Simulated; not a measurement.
# AgO: squeezing one contact

One table from this session's results is given with a row withheld; the runs are named, their logs left out.

Program: an electronic-structure code. Level of theory: DFT PBEsol, with the methods named in each step. These are calculated values, not measurements.

## Starting point

Symmetry: F-43m, No. 216, cubic system. Conventional cell: a = 4.816 Å, b = 4.816 Å, c = 4.816 Å, α = 90.00°, β = 90.00°, γ = 90.00°. Ag (site symmetry -43m) has 4 O at 2.09 Å in its first shell of neighbours. O (site symmetry -43m) has 4 Ag at 2.09 Å in its first shell of neighbours.

As a file:

```cif
data_structure
_symmetry_space_group_name_H-M 'P 1'
_symmetry_Int_Tables_number 1
_cell_length_a 3.4054
_cell_length_b 3.4054
_cell_length_c 3.4054
_cell_angle_alpha 60.000
_cell_angle_beta 60.000
_cell_angle_gamma 60.000
_cell_volume 27.93
loop_
_atom_site_label
_atom_site_type_symbol
_atom_site_fract_x
_atom_site_fract_y
_atom_site_fract_z
_atom_site_occupancy
Ag1 Ag 0.00000 0.00000 0.00000 1
O1 O 0.25000 0.25000 0.25000 1
```

Atoms are numbered in the order of the input: Ag1, O2.

The first run:

Input file input.yaml:

```yaml
crystal:
  lattice:
    - [0.0, 2.408, 2.408]
    - [2.408, 0.0, 2.408]
    - [2.408, 2.408, 0.0]
  atoms:
    - { symbol: Ag, position: [0.0, 0.0, 0.0] }
    - { symbol: O, position: [0.25, 0.25, 0.25] }
kpoints:
  mp_grid: { grid: [8, 8, 8] }
scf:
  occupations: { method: fermi_dirac, width: 0.03 }
hamiltonian:
  xc: pbesol
  pseudopotentials: { kind: all_electron, lapw: { basis_error: 0.001 } }
output:
  forces: true
  stress: true
  eigenvalues: true
  populations: true
```

Launch:

```bash
$ dft run input.yaml --threads 1 --pin off --max-ram 2048MiB --backend cpu --events-out ev --progress --plain --runs-dir out
```

Among the steps run: The bond as given, LAPW; Shortest bond scaled by 1, crystal datasets; Shortest bond scaled by 1.1, LAPW; Shortest bond scaled by 0.88, LAPW; Shortest bond scaled by 0.88, crystal datasets; Shortest bond scaled by 0.76, LAPW; Shortest bond scaled by 0.58, crystal datasets.

One of the session's tables, all rows but one given; the rest of the session is left out.

```
              method  length (Å)  force along the bond (eV/Å)  pressure (GPa)  largest force (eV/Å)
                LAPW       1.585                       16.387           51.68                16.387
                LAPW       1.835                        3.471           17.60                 3.471
                LAPW       2.085                        0.000           10.94                 0.000
                LAPW       2.294                       -0.204           12.22                 0.204
                 PAW       1.210                      105.116          251.44               105.116
                 PAW       1.585                       16.425           51.74                16.425
                 PAW       1.835                        3.474           17.55                 3.474
                 PAW       2.085                        0.000           10.90                 0.000
                 PAW       2.294                       -0.208           12.19                 0.208
PAW (level accurate)       1.210                      107.239          257.56               107.239
    crystal datasets       1.210                       97.540          235.33                97.540
    crystal datasets       1.835                            ?               ?                     ?
    crystal datasets       2.085                        0.000           10.95                 0.000
```

Q: Estimate the row for crystal datasets, 1.835 from the others.

The run gave: force along the bond (eV/Å): 3.472; pressure (GPa): 17.60; largest force (eV/Å): 3.472. In the column «force along the bond (eV/Å)» it lies between LAPW, 1.835 (3.471) and PAW, 1.835 (3.474).

Limits of these values: Rows by PAW come from runs of the same series that aren't printed here. AgO has an odd count of electrons, so a run without spin can force a false metal and spoil its energy. Warnings in the runs' records: gradients without spin orbit, crystal datasets made, printed levels off, band levels unverified.

Timing: 13 timed runs behind this (inputs of 2 atoms) took 2.1 to 79 s of wall time each (median 17 s), on one thread of Arm Neoverse V1. The hosts were shared, and the program was a development build.
